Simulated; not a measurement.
The system is EuZn2P2.

```
Eu Zn P
1.0
     4.06419    0.00000    0.00000
    -2.03209    3.51969    0.00000
     0.00000    0.00000    6.91073
Eu Zn P
1 2 2
Direct
  0.00000 0.00000 0.00000
  0.33333 0.66667 0.63406
  0.66667 0.33333 0.36594
  0.33333 0.66667 0.27023
  0.66667 0.33333 0.72977
```

The cell is a database's computed one.

Base run:

| Quantity | Value |
| --- | --- |
| Program | unnamed code |
| Functional | PBEsol |
| Potentials or basis | built-in PAW |
| Cutoff | 420 eV (not typed: the program's choice for these potentials) |
| k mesh | 8 × 8 × 4 |
| Occupations | fermi-dirac, width 0.05 eV |
| Spin | collinear spin, ferromagnetic start |
| Starting moments | [7.0, 0.0, 0.0, 0.0, 0.0] μB |
| Hubbard terms | Eu f U = 8 eV |

Its results: band gap on the k mesh 0.22 eV, indirect (least direct gap 0.61 eV); pressure -1.4 GPa; net moment 7.00 μB per cell; site moments Eu +6.87; Zn -0.01; P -0.03 μB; largest force 0.050 eV/Å.

Problem. The run is repeated on the same cell with these changes: hubbard terms from Eu f U = 8 eV to none; hubbard projectors from ortho-atomic (the default) to none. What comes out?

Solution. Band gap on the k mesh none (metal or under the smearing width); pressure -3.2 GPa; net moment 6.99 μB per cell; site moments Eu +6.72; Zn +0.00; P -0.02 μB; largest force 0.138 eV/Å.

The U term pushes filled and empty states of the shell apart.

Caveats: spin-orbit coupling is left out, which moves the levels of the heavy elements; a cell with one magnetic atom can't hold antiferromagnetic order, which such compounds often take; the PAW data sets come from PBE, with cores solved anew for the run's functional, which leaves a small shift of forces and pressure; the magnetic or orbital state may not be the lowest (some runs); without U or exact exchange the f levels are misplaced, which can close gaps and shift moments and volumes (some runs).

Wall-clock times with 5 atoms in the input: PBEsol band structure, 34 s; PBEsol+U band structure, 36 s. They ran on 2 threads of Arm Neoverse V2. Launch command: `dft run input.yaml --threads 2 --pin off --max-ram 5632MiB --backend cpu --events-out ev --progress --plain --runs-dir out`. Each time covers all that its run computed. The hosts were shared with other jobs. The program was a development build.
